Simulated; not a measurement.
Input and command of a calculation (plane waves; scalar-relativistic PAW potentials unless the input names others):

```yaml
crystal:
  lattice:
    - [1.2273754408, -2.1249283862, 0.0]
    - [1.2273754408, 2.1249283862, 0.0]
    - [0.0, 0.0, 6.9112791263]
  atoms:
    - { symbol: Cx, position: [0.0833215637, 0.9166784363, 0.7499700444] }
    - { symbol: C, position: [0.5833215637, 0.4166784363, 0.2500299556] }
    - { symbol: C, position: [0.9166784363, 0.0833215637, 0.2500299556] }
    - { symbol: C, position: [0.4166784363, 0.5833215637, 0.7499700444] }
basis:
  ecutwfc: 500
kpoints:
  mp_grid: { grid: [18, 18, 6] }
hamiltonian:
  xc: r2scan
scf:
  occupations: { method: gaussian, width: 0.1 }
  max_iter: 100
output:
  forces: true
  eigenvalues: true
  stress: true
```

```bash
dft run input.yaml --threads 1 --pin off --max-ram 2560MiB --backend cpu --events-out ev --progress --plain --runs-dir out
```

What is wrong with this input?

The program refuses it, because of an unknown element (crystal.atoms[0].symbol: "C" → "Cx"). With the sound run's settings it is accepted.

Abridged log:
```
Error: YAML parse error: error: line 7 column 17: `Cx` is not an element symbol (H … Og, case-exact)
 --> <input>:7:17
  |
5 |     - [0.0, 0.0, 6.9112791263]
6 |   atoms:
7 |     - { symbol: Cx, position: [0.0833215637, 0.9166784363, 0.7499700444] }
  |                 ^ `Cx` is not an element symbol (H … Og, case-exact)
8 |     - { symbol: C, position: [0.5833215637, 0.4166784363, 0.2500299556] }
9 |     - { symbol: C, position: [0.9166784363, 0.0833215637, 0.2500299556] }
  |
```